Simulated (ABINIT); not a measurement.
Crystal: AlPt.

```
CELL_PARAMETERS angstrom
3.09155 0.00000 0.00000
0.00000 3.09155 0.00000
0.00000 0.00000 3.09155
ATOMIC_POSITIONS crystal
Pt 0.50000 0.50000 0.50000
Al 0.00000 0.00000 0.00000
```

Measurements of this composition are mostly on another form, of space group No. 198.

Base run:

| Item | Value |
| --- | --- |
| Program | ABINIT 10.8.3 (patched build) |
| Functional | RPBE |
| Potentials or basis | JTH PAW PBE v2.0 |
| Cutoff | 517 eV |
| k mesh | 9 × 9 × 9 |
| Occupations | fermi-dirac, width 0.05 eV |
| Spin | no spin polarisation |

Its results: band gap on the k mesh none (metal or under the smearing width); pressure 2.2 GPa.

Q: After a change of settings the same cell gave: band gap on the k mesh none (metal or under the smearing width); pressure -5.7 GPa. Which change was it?
A. functional from RPBE to SCAN
B. functional from RPBE to PBEsol
C. functional from RPBE to WC
D. functional from RPBE to BLYP

A: B.

PBEsol binds more tightly than RPBE, so the same cell stands under less pressure.

Caveats: the PAW data sets were made with another functional, which shifts forces and pressure a little.

Time and hardware: 11 timed runs behind this (inputs of 2 atoms) took 7.7 to 27 s of wall time each (median 11 s), on one thread of Intel Xeon 6975P-C (Granite Rapids). Among them: PBE single point, 9.8 s; RPBE single point, 10 s; BLYP single point, 11 s; SCAN single point, 25 s. This isn't a like-for-like benchmark. The hosts were shared with other jobs.
